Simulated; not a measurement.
# One geometry of Ti₃AlC, one setting changed: set of potentials

Method: DFT PBE, scalar-relativistic, plane waves. The atoms stay where they are, in a cell that isn't relaxed at these levels; pressure is positive in compression.

```
CELL_PARAMETERS angstrom
4.16994 0.00000 0.00000
0.00000 4.16994 0.00000
0.00000 0.00000 4.16994
ATOMIC_POSITIONS crystal
Ti 0.50000 0.50000 0.00000
Ti 0.50000 0.00000 0.50000
Ti 0.00000 0.50000 0.50000
Al 0.00000 0.00000 0.00000
C 0.50000 0.50000 0.50000
```

The Γ-centred k-mesh is 8×8×8 and the occupation rule is Gaussian smearing, 0.1 eV. The spin treatment is unpolarised.

```tsv
set of potentials	cutoff (eV)	gap on mesh (eV)	P (GPa)
PAW (default set)	420	metal	1.0
norm-conserving potentials	1155	metal	1.0
```

Q: What do the runs give for PAW (harder set)?

A: They give:

```tsv
set of potentials	cutoff (eV)	gap on mesh (eV)	P (GPa)
PAW (harder set)	900	metal	1.0
```

Time and hardware: 3 timed runs behind this (PBE single point; inputs of 5 atoms) took 4.8 to 18 s of wall time each, on one thread of Arm Neoverse V1 or Intel Xeon at 2.7 GHz. The hosts were shared with other jobs. The program was a development build.
